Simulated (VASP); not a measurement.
HfTeSe:

```
Hf Te Se
1.0
     3.88401    0.00000    0.00000
    -1.94201    3.36365    0.00000
     0.00000    0.00000    6.76958
Hf Te Se
1 1 1
Direct
  0.00000 0.00000 0.98177
  0.66667 0.33333 0.25072
  0.33333 0.66667 0.76752
```

The cell comes from a database or a generator and needn't be the stable form of this composition.

```yaml
Program: VASP 6.6.1
Task: relaxation of cell and atoms
Functional: PBEsol
Potentials_or_basis: VASP PAW PBE potentials, release 64 (Hf_pv, Te, Se)
Cutoff: 600 eV
k_mesh: 6 × 6 × 3
Occupations: fermi-dirac, width 0.05 eV
Spin: spin-orbit coupling, no magnetisation
```

At the start: pressure -1.9 GPa; volume 29.48 Å³/atom.

Task: How do energy, volume and symmetry change on relaxing?

Result: Over 18 steps the energy falls by 17.3 meV/atom and the volume is 26.78 Å³/atom (-9.2 %); space group P3m1 (No. 156, to 0.05 Å).

The path:
```
step  energy change (eV)  largest force (eV/Å)  pressure (GPa)  volume (Å³)
   1              0.0000                0.1358           -1.93        88.44
   2             -0.0159                0.5214            1.69        83.96
   3             -0.0227                0.3570            0.35        85.51
   4             -0.0342                0.2085            0.00        85.11
   5             -0.0360                0.1647           -0.22        84.85
   6             -0.0383                0.0778           -0.01        84.24
   7             -0.0385                0.0988            0.08        83.98
   8             -0.0404                0.0802           -0.14        83.86
   9             -0.0430                0.1594           -0.78        83.49
  10             -0.0436                0.1589           -0.76        83.37
  11             -0.0452                0.1571           -0.67        83.02
  12             -0.0479                0.1528           -0.50        82.30
  13             -0.0505                0.1411           -0.09        80.86
  14             -0.0505                0.1398           -0.07        80.75
  15             -0.0510                0.0965           -0.06        80.68
  16             -0.0517                0.0356           -0.02        80.46
  17             -0.0518                0.0271           -0.03        80.42
  18             -0.0520                0.0042           -0.02        80.33
```

Final structure:
```cif
data_structure
_symmetry_space_group_name_H-M 'P 1'
_symmetry_Int_Tables_number 1
_cell_length_a 3.7793
_cell_length_b 3.7793
_cell_length_c 6.4939
_cell_angle_alpha 90.000
_cell_angle_beta 90.000
_cell_angle_gamma 120.000
_cell_volume 80.33
loop_
_atom_site_label
_atom_site_type_symbol
_atom_site_fract_x
_atom_site_fract_y
_atom_site_fract_z
_atom_site_occupancy
Hf1 Hf 0.00000 0.00000 0.98072 1
Te1 Te 0.66667 0.33333 0.26875 1
Se1 Se 0.33333 0.66667 0.75053 1
```

Caveat: the PAW data sets were made with another functional, which shifts forces and pressure a little; this functional lacks dispersion, which binds the layers, so the pressure and a relaxed spacing across them are unreliable.

The PBEsol cell relaxation with spin-orbit coupling behind this (3 atoms in its input) took 30 min (wall time) on one MPI rank of Intel Xeon Platinum 8375C (Ice Lake). The command was `mpirun -np 1 vasp_ncl > vasp.out`. The host was shared with other jobs.
